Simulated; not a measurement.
## BP: the effect of functional

The system is BP.

```xyz
4
Lattice="3.2094 0.0000 0.0000 -1.6047 2.7794 0.0000 0.0000 0.0000 5.3251" Properties=species:S:1:pos:R:3 pbc="T T T"
P     0.0000    1.8530    1.9947
P     1.6047    0.9265    4.6573
B     0.0000    1.8530    0.0022
B     1.6047    0.9265    2.6647
```

Measurements of this composition are mostly on another form, of space group No. 216.

The cell isn't the ideal one: volume scaled by 1.02.

Alike in all runs:

| Property | Result |
| --- | --- |
| Program | unnamed code |
| Task | single point |
| Potentials or basis | built-in PAW |
| k mesh | 10 × 10 × 5 |
| Occupations | fermi-dirac, width 0.05 eV |
| Spin | no spin polarisation |

```csv
functional,cutoff,gap on the mesh (eV),pressure (GPa),largest force (eV/Å)
r2SCAN,500 eV (not typed: the program's choice for these potentials),1.39,-2.8,0.01
LDA,420 eV (not typed: the program's choice for these potentials),1.13,-7.7,0.02
PBEsol,420 eV (not typed: the program's choice for these potentials),?,?,?
```

Task: What does the run with functional PBEsol give?

Result: gap on the mesh 1.09 eV; pressure -4.6 GPa; largest force 0.01 eV/Å.

Caveats: odd divisions of the mesh miss points on the zone boundary, where band edges often lie, so the gap on the mesh can be too wide; the PAW data sets come from PBE, with cores solved anew for the run's functional, which leaves a small shift of forces and pressure.

A k mesh can miss the band edges.

Runs at the PBE level aren't shown here.

Wall-clock times with 4 atoms in the input: LDA single point, 1.6 s; PBEsol single point, 1.7 s; r2SCAN single point, 3.3 s. They ran on one thread of Intel Xeon at 2.3 GHz. Launch command: `dft run input.yaml --threads 1 --pin off --max-ram 3584MiB --backend cpu --events-out ev --progress --plain --runs-dir out`. Each time covers all that its run computed. The hosts were shared, and the program was a development build.
